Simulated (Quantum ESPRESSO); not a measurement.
## NiO2 under changes of volume

One of the cells (12.920 Å³/atom); the others are scaled copies at fixed shape and fractional positions:

```
Ni O
1.0
     2.91215    0.00000    0.00000
    -1.45608    2.52200    0.00000
     0.00000    0.00000   10.55527
Ni O
2 4
Direct
  0.00000 0.00000 0.50000
  0.00000 0.00000 0.00000
  0.33333 0.66667 0.58908
  0.33333 0.66667 0.91092
  0.66667 0.33333 0.41092
  0.66667 0.33333 0.08908
```

The cell comes from a database or a generator and needn't be the stable form of this composition.

| Quantity | Value |
| --- | --- |
| Program | Quantum ESPRESSO 7.5 |
| Functional | PBE |
| Potentials or basis | SSSP 1.3 efficiency PBE |
| Cutoff | 748 eV |
| Density cutoff | 5987 eV |
| k mesh | 10 × 10 × 3 |
| Occupations | fermi-dirac, width 0.05 eV |
| Spin | collinear spin, ferromagnetic start |
| Starting moments | [1.0, 1.0, 0.0, 0.0, 0.0, 0.0] μB |

| volume (Å³/atom) | energy over the lowest point (meV/atom) | pressure (GPa) | gap on the mesh (eV) | largest force (eV/Å) |
| --- | --- | --- | --- | --- |
| 12.145 | 0.00 | -1.4 | 1.05 | 0.141 |
| 12.404 | ? | ? | ? | ? |
| 12.662 | 13.59 | -7.3 | 1.01 | 0.362 |
| 12.920 | 27.02 | -9.7 | 0.99 | 0.583 |
| 13.179 | 44.11 | -11.9 | 0.97 | 0.785 |
| 13.437 | 64.53 | -13.8 | 0.95 | 0.970 |
| 13.696 | 87.85 | -15.4 | 0.93 | 1.140 |

Task: What does the run at 12.404 Å³/atom give?

Result: Energy over the lowest point 4.41 meV/atom; pressure -4.5 GPa; gap on the mesh 1.03 eV; largest force 0.121 eV/Å.

Worked out: A Birch-Murnaghan fit of order 3 (a polynomial in V^(-2/3)) to the other rows has its minimum at 12.06 Å³/atom, just outside them, with B0 = V·E''(V) = 163 GPa and B' = 4.8 at fixed shape and positions, which overstates the stiffness. It gives 4.42 meV/atom at 12.404 Å³/atom, against the run's 4.41, and -dE/dV = -4.3 GPa, against -4.5. A straight line through the other rows of the gap, of slope -0.998 eV per unit of ln V, gives 1.03 eV, against the run's 1.03.

Energies are extrapolated to zero smearing.

Caveats: an odd mesh through Γ misses points on the zone boundary, where band edges often lie; forces of over 1 eV/Å show positions far from the minimum, so gaps and moduli don't describe the material at rest (some runs).

Time and hardware: 7 timed runs behind this (PBE single point; inputs of 6 atoms) needed 2.1 to 4.2 min of wall time each (median 3.2 min), on 2 MPI ranks of Intel Xeon Platinum 8375C (Ice Lake). Launch command: `OMP_NUM_THREADS=1 mpirun -n 2 pw.x -nk 2 -in pw.in > pw.out`. The hosts were shared with other jobs.
